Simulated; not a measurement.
# Ag3SI: a relaxation

Aim: relax the cell and atoms of Ag3SI.

Method: DFT PBE, scalar-relativistic, plane waves, PAW.

2 further runs of the same task are left out: 1 that didn't finish, 1 set aside as unsound or not needed.

**1. The system as given**

The structure is trigonal, space group R3 (No. 146). Conventional cell: a = 6.883 Å, b = 6.883 Å, c = 8.430 Å, α = 90.00°, β = 90.00°, γ = 120.00°. Around Ag (site symmetry 1) lie 2 S at 2.52 to 2.54 Å and 4 Ag at 3.01 to 3.11 Å and 2 I at 3.02 to 3.16 Å. Around S (site symmetry 3) lie 6 Ag at 2.52 to 2.54 Å. I (site symmetry 3) is surrounded by 6 Ag at 3.02 to 3.16 Å.

As a file:

```
CELL_PARAMETERS angstrom
3.44169 1.98706 2.81013
-3.44169 1.98706 2.81013
0.00000 -3.97412 2.81013
ATOMIC_POSITIONS crystal
Ag 0.53000 0.88950 0.01750
Ag 0.01750 0.53000 0.88950
Ag 0.88950 0.01750 0.53000
S 0.03190 0.03190 0.03190
I 0.50000 0.50000 0.50000
```

The structure comes from the Crystallography Open Database.

**2. Quick check of gap, pressure and forces**

input.yaml reads:

```yaml
crystal:
  lattice:
    - [3.4416866939, 1.9870587392, 2.8101254182]
    - [-3.4416866939, 1.9870587392, 2.8101254182]
    - [0.0, -3.9741174784, 2.8101254182]
  atoms:
    - { symbol: Ag, position: [0.53, 0.8895, 0.0175] }
    - { symbol: Ag, position: [0.0175, 0.53, 0.8895] }
    - { symbol: Ag, position: [0.8895, 0.0175, 0.53] }
    - { symbol: S, position: [0.0319, 0.0319, 0.0319] }
    - { symbol: I, position: [0.5, 0.5, 0.5] }
basis:
  ecutwfc: 420
kpoints:
  mp_grid: { grid: [4, 4, 4] }
hamiltonian:
  xc: pbe
scf:
  occupations: { method: gaussian, width: 0.1 }
output:
  forces: true
  stress: true
  eigenvalues: true
```

Launch:

```console
$ dft run input.yaml --threads 2 --pin off --max-ram 5120MiB --backend cpu --events-out ev --progress --plain --runs-dir out
```

Standard output, shortened:

```text
Warning: RAYON_NUM_THREADS=2 ignored (pool sized by the plan → 2); use --threads N
[...]
Pseudopotentials: kind: paw
Pseudopotential: Ag, paw, valence charge 19, recommended cutoff 420 eV (normal), Ag.paw
Pseudopotential: S, paw, valence charge 6, recommended cutoff 420 eV (normal), S.paw
Pseudopotential: I, paw, valence charge 17, recommended cutoff 420 eV (normal), I.paw
Functional definition: PBE
[...]
Crystal: 5 atoms, lattice volume = 115.308 Å³
Basis set: ecut = 420 eV, 2301 PW (Γ), exchange–correlation on 72×72×72 points (8 copies of the dense FFT grid, shifted against one another)
Bands: 48, of which v1, the nominal top of the filled ones, is band 40 counted from 1 (39 counted from 0)
Symmetry: 3 space group operations
Space group: R3 (ITA 146), of the structure as read, at distance tolerance 4.9e-5 Å
k-points: 14 of 64 (time reversal used)
[...]
SCF iter   1: F=—  HF=-31187.024256 eV  |F-HF|=—  |Δ(HF+E_count)|=         —  Δρ=1.41e-3  dr2=2.83e-3  ethr=1.77e-3  ⟨swp⟩=8.6  Hψ=2780  notcnv=0  defer=2
[...]
SCF iter   7: F=-31187.024602 eV  HF=-31187.024602 eV  |F-HF|=1.22e-8  |Δ(HF+E_count)|=   1.03e-7  Δρ=2.67e-6  dr2=1.15e-8  ethr=1.25e-10  ⟨swp⟩=8.2  Hψ=2508  notcnv=0
[...]
SCF converged after 7 iterations
Free energy (F): -31187.024602 eV
[...]
E sigma→0 (E₀):  -31187.024602 eV
Entropy (-TS):   -0.000000 eV (-0.000 meV/atom)
Fermi energy:    10.603044 eV
[...]
--- Forces (eV/Å), atoms counted from 1 ---
  atom   1  Ag    -0.02396120    -0.07715241    -0.05874798
  atom   2  Ag     0.07879655     0.01782519    -0.05874798
  atom   3  Ag    -0.05483534     0.05932722    -0.05874798
  atom   4  S      0.00000000    -0.00000000     0.36405038
  atom   5  I      0.00000000     0.00000000    -0.18781124
[...]
--- Stress (GPa, compression-positive) ---
        2.566022       0.000000      -0.000000
       -0.000000       2.566022       0.000000
       -0.000000       0.000000       3.014466
  P = ⅓ Tr σ = 2.7155 GPa (27.155 kbar)
--- Band table (eV; the first three rows and the last of 14) ---
[...]
```

Run time: 3 s. Hardware: 2 threads of Arm Neoverse V2, shared host; peak memory 0.37 GiB.

The probe gives pressure 2.7 GPa, largest force 0.36 eV/Å, gap on this mesh 0.68 eV. The gap decides the next run's mesh: 6×6×6 points and a smearing of 0.02 eV.

**3. Relaxing cell and atoms**

Edit input.yaml of step 2 so:

```diff
@@ -14,3 +14,3 @@
 kpoints:
-  mp_grid: { grid: [4, 4, 4] }
+  mp_grid: { grid: [6, 6, 6] }
 hamiltonian:
@@ -18,3 +18,3 @@
 scf:
-  occupations: { method: gaussian, width: 0.1 }
+  occupations: { method: gaussian, width: 0.02 }
 output:
@@ -23 +23,6 @@
   eigenvalues: true
+relax:
+  adjacent_minimum: "off"
+  f_tol: 0.005
+  max_steps: 80
+  cell: { stress_tol: 0.05 }
```

Launch:

```console
$ dft run input.yaml --threads 2 --pin off --max-ram 5120MiB --backend cpu --events-out ev --progress --plain --runs-dir out
```

Standard output:

```text
Warning: RAYON_NUM_THREADS=2 ignored (pool sized by the plan → 2); use --threads N
Engine: dft, aarch64-unknown-linux-gnu
[... 5 set-up lines as earlier in the session ...]
  parameter kappa = 0.804
  parameter beta = 0.06672455060314922
  exchange = pbe_x(kappa = kappa, mu = beta*pi^2/3)
  correlation = pbe_c(beta = beta)
Crystal: 5 atoms, lattice volume = 115.308 Å³
Basis set: ecut = 420 eV, 2301 PW (Γ), exchange–correlation on 72×72×72 points (8 copies of the dense FFT grid, shifted against one another)
Bands: 48, of which v1, the nominal top of the filled ones, is band 40 counted from 1 (39 counted from 0)
[... 2 set-up lines as earlier in the session ...]
k-points: 40 of 216 (time reversal used)
Non-local potential: Ag, projectors of the file, l = 0: 3, l = 1: 2, l = 2: 2, l = 3: 1
Non-local potential: S, projectors of the file, l = 0: 2, l = 1: 2, l = 2: 2
Non-local potential: I, projectors of the file, l = 0: 2, l = 1: 2, l = 2: 2, l = 3: 2
PAW form: soft (Blöchl's): semilocal exchange-correlation on the pseudo side does not see the compensation charge
PAW one-centre angular grid: Ag, 590 points (default); XC on 64 Gauss nodes
PAW one-centre angular grid: S, 110 points (default); XC on 64 Gauss nodes
PAW one-centre angular grid: I, 590 points (default); XC on 64 Gauss nodes
Initial density: superposition of atomic densities (neutral atoms: chi_scale 0, normalization atom), corrected by the library's trained network
Initial wavefunctions: pseudopotential atomic-orbital guess
Functional: x = pbe(κ = 0.804, μ = 0.2195149727645171), c = pbe(β = 0.06672455060314922)
SCF iter   1: F=—  HF=-31187.027343 eV  |F-HF|=—  |Δ(HF+E_count)|=         —  Δρ=1.44e-3  dr2=2.98e-3  ethr=1.77e-3  ⟨swp⟩=8.1  Hψ=7955  notcnv=0  defer=5
preconditioner: auto → Resta (q_TF=auto, 2.567 Å⁻¹)  ε∞=7.4  [insulator: Δε(μ)=0.628 eV  Ē_g=9.270 eV  σ=0.020 eV  W_gap=1.00  n_scr=26 (ndim 8)  ℏωp=23.5 eV  f_vac=0.040  D(μ)=0.00/eV (n_scr^D=0)  ε∞_Penn≈7.4]
SCF iter   2: F=—  HF=-31187.027585 eV  |F-HF|=—  |Δ(HF+E_count)|=   2.42e-4  Δρ=7.41e-4  dr2=6.60e-4  ethr=3.72e-6  ⟨swp⟩=2.2  Hψ=3489  notcnv=0  defer=91
SCF iter   3: F=—  HF=-31187.027664 eV  |F-HF|=—  |Δ(HF+E_count)|=   7.87e-5  Δρ=1.81e-4  dr2=4.25e-5  ethr=8.26e-7  ⟨swp⟩=2.1  Hψ=2659  notcnv=0  defer=91
SCF iter   4: F=—  HF=-31187.027748 eV  |F-HF|=—  |Δ(HF+E_count)|=   8.36e-5  Δρ=4.99e-5  dr2=3.68e-6  ethr=5.31e-8  ⟨swp⟩=2.0  Hψ=2737  notcnv=0  defer=91
SCF iter   5: F=—  HF=-31187.027748 eV  |F-HF|=—  |Δ(HF+E_count)|=   4.20e-7  Δρ=2.56e-5  dr2=6.60e-7  ethr=4.60e-9  ⟨swp⟩=2.9  Hψ=3239  notcnv=0  defer=91
SCF iter   6: F=—  HF=-31187.027748 eV  |F-HF|=—  |Δ(HF+E_count)|=   2.40e-7  Δρ=1.03e-5  dr2=1.39e-7  ethr=8.25e-10  ⟨swp⟩=2.0  Hψ=3299  notcnv=0  defer=91
SCF iter   7: F=-31187.027749 eV  HF=-31187.027749 eV  |F-HF|=1.31e-8  |Δ(HF+E_count)|=   6.11e-8  Δρ=2.75e-6  dr2=1.14e-8  ethr=1.25e-10  ⟨swp⟩=9.7  Hψ=8046  notcnv=0
SCF 1 converged in 7 iterations: F = -31187.027749 eV  dr2 = 1.14e-8
relax step   1: F+E_penalty+E_count = -31187.02774853 eV  Δ(F+E_penalty+E_count) = +0.000e0 eV  max|allowed force component| = 3.700e-1 eV/Å  Δτ_max = 0.0000 Å  P = +2.719 GPa  Ω = 115.308 Å³  (7 SCF iters, dr2 threshold 1.00e-7 eV, accepted)
Crystal: 5 atoms, lattice volume = 120.760 Å³
Basis set: ecut = 420 eV, 2373 PW (Γ), exchange–correlation on 72×72×72 points (8 copies of the dense FFT grid, shifted against one another)
Initial density: handed on by an earlier stage of this run
Initial wavefunctions: those handed on with the density
iter 1 solved again at ethr=1.92e-5 eV; its pass at ethr=3.10e-3 eV (dr2=1.54e-2 eV) is discarded
SCF iter   1: F=—  HF=-31187.081180 eV  |F-HF|=—  |Δ(HF+E_count)|=         —  Δρ=2.55e-3  dr2=1.61e-2  ethr=1.92e-5  ⟨swp⟩=2.9  Hψ=9023  notcnv=0
preconditioner: auto → Resta (q_TF=auto, 2.547 Å⁻¹)  ε∞=7.4  [insulator: Δε(μ)=0.575 eV  Ē_g=9.056 eV  σ=0.020 eV  W_gap=1.00  n_scr=32 (ndim 8)  ℏωp=22.9 eV  f_vac=0.052  D(μ)=0.00/eV (n_scr^D=0)  ε∞_Penn≈7.4]
SCF iter   2: F=—  HF=-31187.077303 eV  |F-HF|=—  |Δ(HF+E_count)|=   3.88e-3  Δρ=9.65e-4  dr2=2.53e-3  ethr=1.92e-5  ⟨swp⟩=3.1  Hψ=3273  notcnv=0
SCF iter   3: F=—  HF=-31187.076671 eV  |F-HF|=—  |Δ(HF+E_count)|=   6.32e-4  Δρ=3.65e-4  dr2=2.19e-4  ethr=3.16e-6  ⟨swp⟩=2.6  Hψ=2953  notcnv=0
SCF iter   4: F=—  HF=-31187.076717 eV  |F-HF|=—  |Δ(HF+E_count)|=   4.61e-5  Δρ=1.36e-4  dr2=2.55e-5  ethr=2.74e-7  ⟨swp⟩=2.0  Hψ=2792  notcnv=0
SCF iter   5: F=—  HF=-31187.076718 eV  |F-HF|=—  |Δ(HF+E_count)|=   1.08e-6  Δρ=4.64e-5  dr2=3.21e-6  ethr=3.19e-8  ⟨swp⟩=2.0  Hψ=2627  notcnv=0
SCF iter   6: F=-31187.076719 eV  HF=-31187.076719 eV  |F-HF|=1.01e-7  |Δ(HF+E_count)|=   9.82e-7  Δρ=1.02e-5  dr2=1.96e-7  ethr=6.25e-10  ⟨swp⟩=7.1  Hψ=7872  notcnv=0
SCF 2 converged in 6 iterations: F = -31187.076719 eV  dr2 = 1.96e-7
relax step   2: F+E_penalty+E_count = -31187.07671930 eV  Δ(F+E_penalty+E_count) = -4.897e-2 eV  max|allowed force component| = 4.861e-2 eV/Å  Δτ_max = 0.0275 Å  P = -0.029 GPa  Ω = 120.760 Å³  energy of the carried Pulay correction = -1.438e-3 eV  (6 SCF iters, dr2 threshold 5.00e-7 eV, accepted)
Crystal: 5 atoms, lattice volume = 120.618 Å³
iter 1 solved again at ethr=6.73e-7 eV; its pass at ethr=3.10e-3 eV (dr2=5.39e-4 eV) is discarded
SCF iter   1: F=—  HF=-31187.079498 eV  |F-HF|=—  |Δ(HF+E_count)|=         —  Δρ=7.30e-4  dr2=6.23e-4  ethr=6.73e-7  ⟨swp⟩=3.0  Hψ=8835  notcnv=0
preconditioner: auto → Resta (q_TF=auto, 2.548 Å⁻¹)  ε∞=7.4  [insulator: Δε(μ)=0.544 eV  Ē_g=9.052 eV  σ=0.020 eV  W_gap=1.00  n_scr=32 (ndim 8)  ℏωp=22.9 eV  f_vac=0.051  D(μ)=0.00/eV (n_scr^D=0)  ε∞_Penn≈7.4]
SCF iter   2: F=—  HF=-31187.079377 eV  |F-HF|=—  |Δ(HF+E_count)|=   1.21e-4  Δρ=3.66e-4  dr2=1.46e-4  ethr=6.73e-7  ⟨swp⟩=2.7  Hψ=3049  notcnv=0
SCF iter   3: F=—  HF=-31187.079358 eV  |F-HF|=—  |Δ(HF+E_count)|=   1.94e-5  Δρ=7.17e-5  dr2=6.10e-6  ethr=1.83e-7  ⟨swp⟩=2.0  Hψ=2862  notcnv=0
SCF iter   4: F=—  HF=-31187.079358 eV  |F-HF|=—  |Δ(HF+E_count)|=   2.72e-7  Δρ=2.78e-5  dr2=9.90e-7  ethr=7.62e-9  ⟨swp⟩=2.0  Hψ=2759  notcnv=0
SCF iter   5: F=-31187.079358 eV  HF=-31187.079358 eV  |F-HF|=1.54e-8  |Δ(HF+E_count)|=   7.65e-8  Δρ=1.11e-5  dr2=1.41e-7  ethr=1.85e-10  ⟨swp⟩=4.0  Hψ=8333  notcnv=0
SCF 3 converged in 5 iterations: F = -31187.079358 eV  dr2 = 1.41e-7
relax step   3: F+E_penalty+E_count = -31187.07935790 eV  Δ(F+E_penalty+E_count) = -2.639e-3 eV  max|allowed force component| = 3.230e-2 eV/Å  Δτ_max = 0.0157 Å  P = -0.032 GPa  Ω = 120.618 Å³  energy of the carried Pulay correction = -1.402e-3 eV  (5 SCF iters, dr2 threshold 1.48e-7 eV, accepted)
Crystal: 5 atoms, lattice volume = 120.427 Å³
Basis set: ecut = 420 eV, 2343 PW (Γ), exchange–correlation on 72×72×72 points (8 copies of the dense FFT grid, shifted against one another)
iter 1 solved again at ethr=1.48e-6 eV; its pass at ethr=3.10e-3 eV (dr2=1.18e-3 eV) is discarded
SCF iter   1: F=—  HF=-31187.081605 eV  |F-HF|=—  |Δ(HF+E_count)|=         —  Δρ=1.20e-3  dr2=1.35e-3  ethr=1.48e-6  ⟨swp⟩=3.1  Hψ=8898  notcnv=0
preconditioner: auto → Resta (q_TF=auto, 2.549 Å⁻¹)  ε∞=7.4  [insulator: Δε(μ)=0.531 eV  Ē_g=9.069 eV  σ=0.020 eV  W_gap=1.00  n_scr=32 (ndim 8)  ℏωp=22.9 eV  f_vac=0.053  D(μ)=0.00/eV (n_scr^D=0)  ε∞_Penn≈7.4]
SCF iter   2: F=—  HF=-31187.081365 eV  |F-HF|=—  |Δ(HF+E_count)|=   2.40e-4  Δρ=6.30e-4  dr2=3.58e-4  ethr=1.48e-6  ⟨swp⟩=2.0  Hψ=2778  notcnv=0
SCF iter   3: F=—  HF=-31187.081306 eV  |F-HF|=—  |Δ(HF+E_count)|=   5.88e-5  Δρ=1.05e-4  dr2=1.57e-5  ethr=4.48e-7  ⟨swp⟩=2.0  Hψ=2740  notcnv=0
SCF iter   4: F=—  HF=-31187.081270 eV  |F-HF|=—  |Δ(HF+E_count)|=   3.54e-5  Δρ=4.61e-5  dr2=2.84e-6  ethr=1.96e-8  ⟨swp⟩=2.0  Hψ=2760  notcnv=0
SCF iter   5: F=—  HF=-31187.081270 eV  |F-HF|=—  |Δ(HF+E_count)|=   9.36e-8  Δρ=1.84e-5  dr2=3.90e-7  ethr=3.56e-9  ⟨swp⟩=2.7  Hψ=3224  notcnv=0
SCF iter   6: F=—  HF=-31187.081270 eV  |F-HF|=—  |Δ(HF+E_count)|=   1.60e-7  Δρ=6.22e-6  dr2=7.00e-8  ethr=8.15e-11  ⟨swp⟩=6.8  Hψ=7873  notcnv=0
SCF iter   7: F=-31187.081270 eV  HF=-31187.081270 eV  |F-HF|=7.20e-9  |Δ(HF+E_count)|=   9.13e-9  Δρ=1.89e-6  dr2=5.09e-9  ethr=8.15e-11  ⟨swp⟩=4.4  Hψ=6472  notcnv=0
SCF 4 converged in 7 iterations: F = -31187.081270 eV  dr2 = 5.09e-9
relax step   4: F+E_penalty+E_count = -31187.08127043 eV  Δ(F+E_penalty+E_count) = -1.913e-3 eV  max|allowed force component| = 4.647e-3 eV/Å  Δτ_max = 0.0310 Å  P = +0.003 GPa  Ω = 120.427 Å³  energy of the carried Pulay correction = -1.352e-3 eV  (7 SCF iters, dr2 threshold 6.52e-8 eV, accepted)
Initial wavefunctions: pseudopotential atomic-orbital guess (no wavefunctions were taken with the density)
iter 1 solved again at ethr=1.09e-7 eV; its pass at ethr=3.10e-3 eV (dr2=8.69e-5 eV) is discarded
SCF iter   1: F=—  HF=-31187.078209 eV  |F-HF|=—  |Δ(HF+E_count)|=         —  Δρ=5.00e-4  dr2=8.18e-6  ethr=1.09e-7  ⟨swp⟩=3.4  Hψ=12427  notcnv=0
preconditioner: auto → Resta (q_TF=auto, 2.549 Å⁻¹)  ε∞=7.4  [insulator: Δε(μ)=0.537 eV  Ē_g=9.068 eV  σ=0.020 eV  W_gap=1.00  n_scr=32 (ndim 8)  ℏωp=22.9 eV  f_vac=0.053  D(μ)=0.00/eV (n_scr^D=0)  ε∞_Penn≈7.4]
SCF iter   2: F=—  HF=-31187.081380 eV  |F-HF|=—  |Δ(HF+E_count)|=   3.17e-3  Δρ=2.53e-4  dr2=1.94e-6  ethr=1.02e-8  ⟨swp⟩=2.0  Hψ=2839  notcnv=0
SCF iter   3: F=—  HF=-31187.082462 eV  |F-HF|=—  |Δ(HF+E_count)|=   1.08e-3  Δρ=1.61e-5  dr2=1.99e-8  ethr=2.42e-9  ⟨swp⟩=2.0  Hψ=2840  notcnv=0
SCF iter   4: F=—  HF=-31187.082466 eV  |F-HF|=—  |Δ(HF+E_count)|=   4.12e-6  Δρ=1.60e-6  dr2=1.97e-9  ethr=2.49e-11  ⟨swp⟩=2.0  Hψ=3429  notcnv=0
SCF iter   5: F=—  HF=-31187.082466 eV  |F-HF|=—  |Δ(HF+E_count)|=   1.62e-8  Δρ=5.80e-7  dr2=7.04e-10  ethr=2.46e-12  ⟨swp⟩=2.0  Hψ=2846  notcnv=0
SCF iter   6: F=—  HF=-31187.082466 eV  |F-HF|=—  |Δ(HF+E_count)|=  2.66e-10  Δρ=2.70e-7  dr2=1.82e-10  ethr=1.00e-12  ⟨swp⟩=2.0  Hψ=2573  notcnv=0
SCF iter   7: F=-31187.082466 eV  HF=-31187.082466 eV  |F-HF|=1.46e-11  |Δ(HF+E_count)|=  1.20e-10  Δρ=8.45e-8  dr2=1.81e-11  ethr=1.00e-12  ⟨swp⟩=4.8  Hψ=6782  notcnv=0
SCF 5 converged in 7 iterations: F = -31187.082466 eV  dr2 = 1.81e-11
relax step   5: F+E_penalty+E_count = -31187.08246571 eV  Δ(F+E_penalty+E_count) = -1.195e-3 eV  max|allowed force component| = 4.661e-3 eV/Å  Δτ_max = 0.0000 Å  P = -0.007 GPa  Ω = 120.427 Å³  stress off target by 1.72e-2 GPa  SCF on the basis re-selected at this cell (its energy is not comparable with the rows above)  (7 SCF iters)
basis re-selected at this cell: Δ(F+E_penalty+E_count) = -1.195e-3 eV, ΔP = -0.010 GPa vs the last step (what re-selecting the basis moved, of the pressure what is left beyond the Pulay correction that the steps carried, after the strain that the cell walked since its last selection, with what the two solves' SCF thresholds leave and, on support functions, any second-order correction that the steps lacked; it is no measure of the basis error at this ecutwfc). This SCF's stress stands 1.72e-2 GPa from its target on what of the cell is left free (relax.cell.stress_tol is 5.00e-2 GPa) and its largest allowed force component is 4.66e-3 eV/Å (relax.f_tol is 5.00e-3 eV/Å): within both
SCF converged after 7 iterations
Free energy (F): -31187.082466 eV
Harris-Foulkes:  -31187.082466 eV  (|F-HF|=1.46e-11)
Internal energy: -31187.082466 eV  (E = F + TS)
E sigma→0 (E₀):  -31187.082466 eV
Fermi energy:    9.789200 eV
--- Per-component energies (eV) ---
  E_band       = -1372.942262
  E_kinetic    = 1877.345368
  E_local      = -10899.438954  (includes V_loc(G=0)·N_el)
  E_nonlocal   = 183.418422
  E_hartree    = 5022.357635
  E_xc         = -776.069203
  E_vxc        = -915.642114  (∫ρ·V_xc dr)
  E_paw        = -17127.486739  (= ΣΔE_a)
  E_vpaw       = -1663.341402  (= ΣTr[D̂ρ^β])
  E_aug_tail   = 0.000944  (compensation charges beyond the density's cutoff)
  E_ewald      = -9467.209937
  E_smearing   = -0.000000  (= −TS)
  E_closure    = 0.000000  (closes the sum)
  Σ components = -31187.082466   (vs F -31187.082466, Δ=0.00e0)
--- Forces (eV/Å), atoms counted from 1 ---
  atom   1  Ag    -0.00466087     0.00030776     0.00084835
  atom   2  Ag     0.00206390    -0.00419031     0.00084835
  atom   3  Ag     0.00259696     0.00388255     0.00084835
  atom   4  S     -0.00000000    -0.00000000    -0.00121466
  atom   5  I      0.00000000     0.00000000    -0.00132950
  max |Σ_I F_I| component: 8.84e-7 eV/Å
--- Stress (GPa, compression-positive) ---
       -0.001361       0.000000       0.000000
       -0.000000      -0.001361       0.000000
        0.000000       0.000000      -0.017188
  P = ⅓ Tr σ = -0.0066 GPa (-0.066 kbar)
--- Band table (eV; the first three rows and the last of 40) ---
  k-point 0: bands = ["-81.0863", "-81.0829", "-81.0829", "-44.6230", "-44.6105", "-44.6105", "-44.5891", "-44.5891", "-44.5841", "-44.5780", "-44.5780", "-44.5717", "-35.0831", "-35.0831", "-35.0749", "-35.0749", "-35.0730", "-3.1741", "-2.5451", "5.2591", "5.2591", "5.2812", "5.7307", "5.7307", "5.7318", "6.0270", "6.1171", "6.1171", "6.4885", "6.4885", "6.5869", "6.8831", "6.8831", "7.0090", "7.3382", "7.3382", "7.4937", "9.0499", "9.2198", "9.2198", "10.0567", "11.9492", "11.9492", "16.4903", "16.8770", "16.8770", "17.4401", "17.4401"]
  k-point 1: bands = ["-81.0862", "-81.0832", "-81.0828", "-44.6235", "-44.6122", "-44.6076", "-44.5910", "-44.5881", "-44.5845", "-44.5779", "-44.5777", "-44.5717", "-35.0831", "-35.0831", "-35.0749", "-35.0749", "-35.0730", "-3.1130", "-2.5607", "4.9625", "5.2136", "5.4747", "5.5951", "5.6624", "5.7949", "5.9625", "6.0399", "6.1757", "6.3764", "6.5243", "6.6350", "6.8300", "6.9090", "6.9570", "7.3143", "7.4854", "7.6672", "8.7120", "9.0566", "9.2213", "10.7635", "12.0604", "12.5168", "15.7028", "16.2655", "16.6230", "17.0050", "17.5121"]
  k-point 2: bands = ["-81.0859", "-81.0836", "-81.0827", "-44.6243", "-44.6129", "-44.6044", "-44.5932", "-44.5876", "-44.5854", "-44.5777", "-44.5771", "-44.5716", "-35.0831", "-35.0830", "-35.0749", "-35.0749", "-35.0730", "-2.9588", "-2.6223", "4.6790", "5.1051", "5.3125", "5.4777", "5.5390", "5.7390", "5.9172", "6.1641", "6.2793", "6.3425", "6.5522", "6.6175", "6.7920", "6.8938", "6.9651", "7.2570", "7.7049", "8.0073", "8.4156", "8.8188", "9.1435", "11.9008", "12.4376", "13.4349", "14.4896", "15.8090", "15.9879", "16.5781", "16.8572"]
  k-point 39: bands = ["-81.0846", "-81.0838", "-81.0838", "-44.6296", "-44.6033", "-44.6013", "-44.6013", "-44.5883", "-44.5883", "-44.5751", "-44.5751", "-44.5720", "-35.0830", "-35.0830", "-35.0748", "-35.0748", "-35.0730", "-2.6249", "-2.5252", "4.4117", "4.5565", "4.5565", "5.7949", "5.7949", "5.9344", "6.2510", "6.2510", "6.3411", "6.4815", "6.4815", "6.6064", "6.6877", "6.6877", "6.8224", "6.9614", "6.9614", "7.1773", "8.2218", "8.3375", "8.3375", "13.4499", "14.1400", "14.1400", "16.1477", "16.1526", "16.1526", "16.8624", "19.4605"]
--- Relaxed structure (4 steps of the walk, 4 accepted, 1 SCFs on fresh bases) ---
  F+E_penalty+E_count = -31187.08246571 eV   max|allowed force component| = 4.661e-3 eV/Å   (the final SCF, on the basis selected at the relaxed cell)
  cell:  # Å, volume = 120.4267 Å³
    - [3.483493036918038, 2.0111956425848163, 2.8648515745109115]
    - [-3.483493036918038, 2.0111956425848163, 2.8648515745109115]
    - [-4.225376138585103e-19, -4.022391285169633, 2.8648515745109115]
  atoms:
    - { symbol: Ag, position: [0.5335503449820103, 0.8801223193978698, 0.022380756912318] }
    - { symbol: Ag, position: [0.022380756912318, 0.53355034498201, 0.8801223193978698] }
    - { symbol: Ag, position: [0.8801223193978697, 0.02238075691231811, 0.5335503449820101] }
    - { symbol: S, position: [0.03673978197669017, 0.03673978197669017, 0.03673978197669017] }
    - { symbol: I, position: [0.4961067967311113, 0.4961067967311113, 0.4961067967311113] }
```

It took 55 s on 2 threads of Arm Neoverse V2, shared host; peak memory 0.48 GiB.

The steps of the relaxation:

| step | energy from step 1 (eV/cell) | largest force component (eV/Å) | pressure (GPa) | volume (Å³) |
| --- | --- | --- | --- | --- |
| 1 | 0.0000 | 0.3700 | 2.72 | 115.31 |
| 2 | -0.0490 | 0.0486 | -0.03 | 120.76 |
| 3 | -0.0516 | 0.0323 | -0.03 | 120.62 |
| 4 | -0.0535 | 0.0046 | 0.00 | 120.43 |
| 5 | -0.0547 | 0.0047 | -0.01 | 120.43 |

Step 1 is the start. Step 5 repeats the geometry before it on a plane-wave basis chosen anew for that cell, so its energy need not be comparable with the rows above.

Lengths and angles in the start's conventional setting:

|  | before | after | change |
| --- | --- | --- | --- |
| a (Å) | 6.883 | 6.967 | +1.2 % |
| b (Å) | 6.883 | 6.967 | +1.2 % |
| c (Å) | 8.430 | 8.595 | +1.9 % |
| volume (Å³/atom) | 23.06 | 24.09 | +4.4 % |
| shortest distance (Å) | 2.522 | 2.570 | +1.9 % |
| space group (0.01 Å) | R3 | R3 | same |

The run keeps the 3 symmetry operations of the start, so it could not have lowered the symmetry.

(Continued in part 2 of 2.)
